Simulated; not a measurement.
**H10SO8, one structure, two calculations**

Cell: a structure deposited in the COD whose atoms were relaxed with PBE, the cell held.

```
CELL_PARAMETERS angstrom
7.48400 0.00000 0.00000
0.00000 7.48400 0.00000
0.00000 0.00000 6.34900
ATOMIC_POSITIONS crystal
H 0.00398 0.26732 0.68952
H 0.26732 0.99602 0.31048
H 0.99602 0.73268 0.68952
H 0.73268 0.00398 0.31048
H 0.50398 0.23268 0.81048
H 0.76732 0.50398 0.18952
H 0.49602 0.76732 0.81048
H 0.23268 0.49602 0.18952
H 0.00000 0.50000 0.59165
H 0.50000 0.00000 0.40835
H 0.50000 0.00000 0.90835
H 0.00000 0.50000 0.09165
H 0.19025 0.35164 0.60693
H 0.35164 0.80975 0.39307
H 0.80975 0.64836 0.60693
H 0.64836 0.19025 0.39307
H 0.69025 0.14836 0.89307
H 0.85164 0.69025 0.10693
H 0.30975 0.85164 0.89307
H 0.14836 0.30975 0.10693
S 0.00000 0.00000 0.00000
S 0.50000 0.50000 0.50000
O 0.13629 0.09225 0.13379
O 0.09225 0.86371 0.86621
O 0.86371 0.90775 0.13379
O 0.90775 0.13629 0.86621
O 0.63629 0.40775 0.36621
O 0.59225 0.63629 0.63379
O 0.36371 0.59225 0.36621
O 0.40775 0.36371 0.63379
O 0.05780 0.34897 0.58172
O 0.34897 0.94220 0.41828
O 0.94220 0.65103 0.58172
O 0.65103 0.05780 0.41828
O 0.55780 0.15103 0.91828
O 0.84897 0.55780 0.08172
O 0.44220 0.84897 0.91828
O 0.15103 0.44220 0.08172
```

Atom numbers follow the list; atoms alike are taken as one site, whose name carries the number of the first.

First run. Level of theory: DFT, PBE, plane waves and PAW, scalar-relativistic, 420 eV cutoff, Γ-centred 3×3×4 k-points, Fermi–Dirac smearing 0.02 eV.

```tsv
site	atom	V_zz (10²¹ V/m²)	η
H1	1	2.80	0.14
H9	9	0.35	0.83
H13	13	2.73	0.15
S	21	<0.005	–
O23	23	13.70	0.23
O31	31	-12.08	0.54
```

Second run. The same atoms and settings, except that the functional is r2SCAN and the cutoff is 500 eV.

(1) Given the first result, estimate the second.

Answers

(1) 

```
site  atom    V_zz     η  change of V_zz
  H1     1    2.70  0.15           -0.10
  H9     9   -0.25  0.71               –
 H13    13    2.63  0.16           -0.10
   S    21   0.046  0.00           +0.05
 O23    23   14.17  0.21           +0.47
 O31    31  -12.30  0.54           -0.22
```

The largest change of V_zz along a kept axis is on O23, from 13.70 to 14.17. In per cent, |V_zz| changes by -4 on H, +2 to +3 on O (all sites that start above 0.5). On H9 the largest principal value lies along another axis in the second run, so the two V_zz can't be compared directly.

The lattice is static: at room temperature water may turn and average the couplings of its hydrogen.
For the second run: The largest force is 0.7 eV/Å, so the atoms aren't at the calculated equilibrium and relaxing them would move these values.

Of two timed runs behind this (inputs of 38 atoms), the shorter took 84 s of wall time and the longer 91 s, on one thread of Arm Neoverse V2. Launch command: `dft run input.yaml --threads 1 --pin off --max-ram 2560MiB --backend cpu --events-out ev --progress --plain --runs-dir out`. The hosts were shared, so the times are rough. The program was a development build.
